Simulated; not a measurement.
## LuCuS₂, space group P3m1: a convergence test of the k-point mesh, step by step

With the Python package of the program (0.2.0).

The cells in order, each with its output:

**Cell 1**
```python
import warnings

import dft as az
import matplotlib.pyplot as plt
```

**Cell 2**
```python
TOLERANCE = 1e-08

warnings.simplefilter("ignore", az.DeckWarning)

lattice = az.Lattice.of(
    [3.82995242, 0.0, 0.0],
    [-1.91497621, 3.31683609, 0.0],
    [0.0, 0.0, 6.06580551],
)
sites = [
    ("Lu", [1 / 3, 2 / 3, 0.0028656]),
    ("Cu", [2 / 3, 1 / 3, 0.3976766]),
    ("S", [2 / 3, 1 / 3, 0.77342986]),
    ("S", [0.0, 0.0, 0.26902794]),
]
structure = az.Crystal(lattice=lattice)
for symbol, position in sites:
    structure = structure.atom(symbol, position)
```

**Cell 3**
```python
structure.resolved().sites[-1]
```
Output:
```text
Site(symbol='S', position=(0.0, 0.0, 0.26902794), moment=None, axis=None, held=None, saved=None)
```

**Cell 4**
```python
base = (
    structure.calculation()
    .functional(az.Functional.PBESOL)
    .occupations(az.OccupationsMethod.FIXED)
    .scf(tolerance=TOLERANCE)
    .stress()
)
```

**Cell 5**
```python
rows = []
for value in [1.0, 0.6, 0.4, 0.3]:
    r = base.kpoints(spacing=value).run(threads=1).report
    rows.append((value, r["free_energy_ev"] / len(r["lattice"]["sites"]), r["n_iterations"], sum(r["stress_gpa"][i][i] for i in range(3)) / 3, r["n_kpoints"]))
```

**Cell 6**
```python
print("spacing (1/A)   F/atom (eV)    iterations       P (GPa)      k-points")
for row in rows:
    print(f"{str(row[0]):>12s}  {row[1]:12.5f}  {row[2]:12d}  {row[3]:12.3f}  {row[4]:12d}")
```
Output:
```text
spacing (1/A)   F/atom (eV)    iterations       P (GPa)      k-points
         1.0   -5743.69613            11        -0.253             4
         0.6   -5743.88108            10        -1.982             8
         0.4   -5743.89025            10        -2.085            12
         0.3   -5743.89330            10        -2.127            28
```

**Cell 7**
```python
# differences from the last row
for row in rows[:-1]:
    shift = 1000 * (row[1] - rows[-1][1])
    print(f"{row[0]}: {shift:+.2f} meV/atom" + ("  (within 5 meV)" if abs(shift) < 5 else ""))
plt.figure(figsize=(4.5, 3))
plt.plot([str(row[0]) for row in rows], [1000 * (row[1] - rows[-1][1]) for row in rows], "o-")
plt.xlabel("spacing (1/A)")
plt.ylabel("F - F(last) (meV/atom)")
plt.tight_layout()
plt.savefig("kconv.png", dpi=100)
```
Output:
```text
1.0: +197.16 meV/atom
0.6: +12.21 meV/atom
0.4: +3.05 meV/atom  (within 5 meV)
```

From a spacing of 0.4 (5×5×3) on it stays within 5 meV an atom of the value at a spacing of 0.3 (7×7×4); the first row (a spacing of 1.0 (2×2×2)) is off by 197.2 meV and the last but one by 3.05 meV. That rests on few rows after larger swings, so the series isn't shown to be converged. The pressure moves from -0.25 to -2.13 GPa.

Reading the output:
- The run is spin-unpolarised.
- The program warned that this SCF threshold is loose for forces or stresses.
- Pressure is positive in compression.
- The structure comes from a database of computed cells and needn't be a stable or known phase.
- Shifts are counted from the finest mesh, which is itself no proven limit.
- The script silences the warnings on its input, which a real study should read.
- Finished in 19 s on 1 thread of Intel(R) Xeon(R) Platinum 8488C (Sapphire Rapids), with other jobs on the host, peak memory 0.5 GiB.

(Lines on the test bed's own set-up are left out of the output.)
